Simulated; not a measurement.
Runs of the program on SnSe. It takes space group Fm-3m (No. 225, cubic). Conventional cell: a = 6.020 Å, b = 6.020 Å, c = 6.020 Å, α = 90.00°, β = 90.00°, γ = 90.00°. Sn (site symmetry m-3m) has 6 Se at 3.01 Å as nearest neighbours. Se (site symmetry m-3m) has 6 Sn at 3.01 Å as nearest neighbours. Measurements of this composition are mostly on another form, of space group No. 62.

| task | level | cell | cutoff (eV) | smearing | gap on the mesh (eV) | pressure (GPa) | relaxed volume (Å³/atom) |
| --- | --- | --- | --- | --- | --- | --- | --- |
| single point | PBE | as given | 190 | gaussian 0.018 eV | 0.58 | 0.9 | - |
| relaxation of cell and atoms | PBE+D4 | relaxed | - | fermi-dirac 0.05 eV | 0.69 | 0.0 | (a) |
| relaxation of cell and atoms | RPBE+D3(BJ) | relaxed | - | fermi-dirac 0.05 eV | - | 0.0 | 22.28 |
| single point | PBE | as given | 190 | gaussian 0.027 eV | 0.58 | 0.9 | - |
| single point | PBE | as given | 190 | gaussian 0.02 eV | 0.58 | 0.9 | - |

Alike in all rows: potentials or basis all-electron LAPW, scalar-relativistic; no spin polarisation; k mesh 8 × 8 × 8; basis error allowed 0.001 eV/atom.

Question: Fill in the values left out.

Answer: (a) 26.62.

Caveats: spin-orbit coupling is left out, which moves the levels of the heavy elements (some runs); the volume moved by over 15 % (some runs); the volume moved by -18 % from the deposited cell, more than functionals usually miss (some runs).

A k mesh can miss the band edges, and the runs leave out spin-orbit coupling on Se, Sn.

Wall-clock times with 2 atoms in the input: PBE single point (3 runs), 6.9 to 7 s each; PBE+D4 cell relaxation, 19 s; RPBE+D3(BJ) cell relaxation, 29 s. They ran on one thread of Arm Neoverse V1. Launch command: `dft run input.yaml --threads 1 --pin off --max-ram 3072MiB --backend cpu --events-out ev --progress --plain --runs-dir out`. Each time covers all that its run computed. The hosts were shared, and the program was a development build.
